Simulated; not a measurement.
**BiBrO: the effect of functional**

BiBrO:

```
Bi Br O
1.0
     3.91600    0.00000    0.00000
     0.00000    3.91600    0.00000
     0.00000    0.00000    8.07700
Bi Br O
2 2 2
Cartesian
  1.9580 0.0000 6.8331
  0.0000 1.9580 1.2439
  1.9580 0.0000 2.8027
  0.0000 1.9580 5.2743
  1.9580 1.9580 0.0000
  0.0000 0.0000 0.0000
```

Alike in all runs:

| Item | Value |
| --- | --- |
| Program | unnamed code |
| Task | band structure |
| Potentials or basis | all-electron LAPW, scalar-relativistic |
| Cutoff | 297 eV (chosen from the basis error) |
| Basis error allowed | 0.002 eV/atom |
| k mesh | 7 × 7 × 4 |
| Occupations | fermi-dirac, width 0.05 eV |
| Spin | no spin polarisation |

```tsv
functional	gap on the mesh (eV)	pressure (GPa)	largest force (eV/Å)
PBEsol	2.08	0.0	0.16
LDA	?	?	?
r2SCAN	2.56	1.4	0.09
```

Task: What does the run with functional LDA give?

Result: gap on the mesh 2.05 eV; pressure -2.6 GPa; largest force 0.19 eV/Å.

Caveats: spin-orbit coupling is left out, which as a rule narrows the gap of such compounds by several tenths of an eV.

Wall time of the runs with 6 atoms in the input: LDA band structure, 39 s; r2SCAN band structure, 39 s; PBEsol band structure, 40 s. They ran on 4 threads of Intel Xeon Platinum 8375C (Ice Lake). The times give a sense of scale, and aren't a controlled comparison. The hosts were shared, and the program was a development build.
